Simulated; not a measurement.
## BeCrO4: Quadrupolar parameters

The cell is a Materials Project structure (computed, not necessarily an observed phase).

```cif
data_BeCrO4
_symmetry_space_group_name_H-M 'P2_1/c'
_symmetry_Int_Tables_number 14
_cell_length_a 4.8914
_cell_length_b 8.4812
_cell_length_c 8.7884
_cell_angle_alpha 90.000
_cell_angle_beta 118.066
_cell_angle_gamma 90.000
loop_
_atom_site_label
_atom_site_type_symbol
_atom_site_symmetry_multiplicity
_atom_site_Wyckoff_symbol
_atom_site_fract_x
_atom_site_fract_y
_atom_site_fract_z
Be Be 4 e 0.0981 0.8838 0.7382
Cr Cr 4 e 0.7134 0.6938 0.8460
O9 O 4 e 0.1771 0.3788 0.9611
O10 O 4 e 0.9379 0.8428 0.8588
O11 O 4 e 0.2578 0.0566 0.7784
O12 O 4 e 0.3509 0.7519 0.7625
```

One atom of each set is listed.

Computed with an electronic-structure code: DFT, PBE, plane waves and PAW, scalar-relativistic, 420 eV cutoff, Γ-centred 5×3×3 k-points, Fermi–Dirac smearing 0.02 eV.

C_Q = eQV_zz/h, which is 24.18 MHz for Q = 1 b and V_zz = 10²¹ V/m²; η = (V_xx − V_yy)/V_zz.

⁹Be: I = 3/2, Q = 52.88 mb; Cr-53: I = 3/2, Q = -150.0 mb; 17O: I = 5/2, Q = -25.58 mb. Nuclear quadrupole moments: year-2017 set (Pyykkö).

Question: What field gradients does the calculation give at each kind of site?

Answer: 

```
site  atoms                                 first shell  V_zz (10²¹ V/m²)     η  C_Q (MHz)
  Be      4                          4 O at 1.61–1.63 Å             0.090  0.74      0.114
  Cr      4                          4 O at 1.64–1.65 Å             -1.31  0.88       4.76
  O9      4  1 Be at 1.63 Å, 1 Cr at 1.64 Å, angle 145°              3.99  0.42      -2.47
 O10      4  1 Be at 1.62 Å, 1 Cr at 1.64 Å, angle 129°              3.42  0.35      -2.11
 O11      4  1 Be at 1.62 Å, 1 Cr at 1.65 Å, angle 133°              3.96  0.49      -2.45
 O12      4  1 Be at 1.61 Å, 1 Cr at 1.64 Å, angle 150°              4.66  0.08      -2.89
```

At O9 V_zz runs parallel to the line that joins its two neighbours (within 11°).

Cost: the run behind this (24 atoms in its input) took 68 s on one thread of Arm Neoverse V1. Launch command: `dft run input.yaml --threads 1 --pin off --max-ram 2560MiB --backend cpu --events-out ev --progress --plain --runs-dir out`. The host was shared with other jobs. The program was a development build.
